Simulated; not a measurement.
## InRh: pressure against volume

InRh, Pm-3m, a = 3.204 Å. The structure is a COD entry; whether it is the stable form wasn't checked. The program: r2SCAN, PAW, 500 eV, Γ-centred 14×14×14 mesh on 2 atoms, Gaussian smearing 0.10 eV; no spin polarisation. Symmetry fixes shape and atoms, so the cell is only scaled; pressure is positive in compression.

| V (Å³/atom) | P (GPa) |
| --- | --- |
| 14.475 | ? |
| 14.969 | 20.38 |
| 15.462 | 12.32 |
| 15.956 | 5.59 |
| 16.449 | -0.03 |
| 16.943 | -4.71 |
| 17.436 | -8.60 |
| 18.094 | -12.79 |

Task: Take V0 = 16.449 Å³/atom, count pressures from its P0 = -0.03 GPa, fit the third-order Birch–Murnaghan form to the other rows, and predict the missing pressure.

Result: With the Eulerian strain f = ½[(V0/V)^(2/3) − 1] and y = (P − P0)/[3f(1 + 2f)^(5/2)], the form is the line y = B0 + 1.5 B0 (B0′ − 4) f. Rows (f, y): 0.03244, 179.2; 0.02106, 176.3; 0.01025, 173.7; -0.00977, 167.7; -0.01905, 165.2; -0.03078, 162.0. Means f = 0.0006917, y = 170.68; Σ(Δf)² = 0.003004, ΣΔfΔy = 0.8264; the slope is their ratio. y = 170.5 + 275.1 f GPa, so B0 = 170.5 GPa and B0′ = 4 + 2 × (275.1)/(3 × 170.5) = 5.08. At V = 14.475, f = 0.04448, y = 182.74 and P = 30.14 GPa. The run gave 30.04 GPa, so the fit is 0.10 GPa too high, a small miss on the scale of the series.

Wall time of the runs with 2 atoms in the input, where recorded: r2SCAN single point (7 runs), 9.5 to 24 s each; r2SCAN cell relaxation, 86 s. They ran on one thread of Arm Neoverse V1 or Intel Xeon at 2.5 GHz (Skylake/Cascade Lake). The times give a sense of scale, and aren't a controlled comparison. The hosts were shared, and the program was a development build.
